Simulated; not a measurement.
# Co: the effect of functional

Crystal: Co.

```
Co
1.0
     2.50307    0.00000    0.00000
    -1.25154    2.16772    0.00000
     0.00000    0.00000    8.19467
Co
4
Direct
  0.66667 0.33333 0.75000
  0.00000 0.00000 0.50000
  0.33333 0.66667 0.25000
  0.00000 0.00000 0.00000
```

The cell isn't the ideal one: volume scaled by 1.04.

Alike in all runs:

```yaml
Program: an electronic-structure code
Task: single point
Potentials_or_basis: all-electron LAPW, scalar-relativistic
Basis_error_allowed: 0.002 eV/atom
k_mesh: 12 × 12 × 4
Occupations: fermi-dirac, width 0.05 eV
Spin: collinear spin, ferromagnetic start
Starting_moments: "[2.0, 2.0, 2.0, 2.0] μB"
```

```tsv
functional	cutoff	pressure (GPa)	moment (μB)
LDA	282 eV (chosen from the basis error)	-21.4	6.57
PBEsol	281 eV (chosen from the basis error)	?	?
r2SCAN	281 eV (chosen from the basis error)	-8.2	7.11
```

**Question.** What does the run with functional PBEsol give?

**Answer.** Pressure -13.4 GPa; moment 6.73 μB.

Wall times with 4 atoms in the input: LDA single point, 23 s; PBEsol single point, 25 s; r2SCAN single point, 44 s. They ran on 4 threads of Intel Xeon Platinum 8375C (Ice Lake). This isn't a like-for-like benchmark. The hosts were shared with other jobs. The program was a development build.
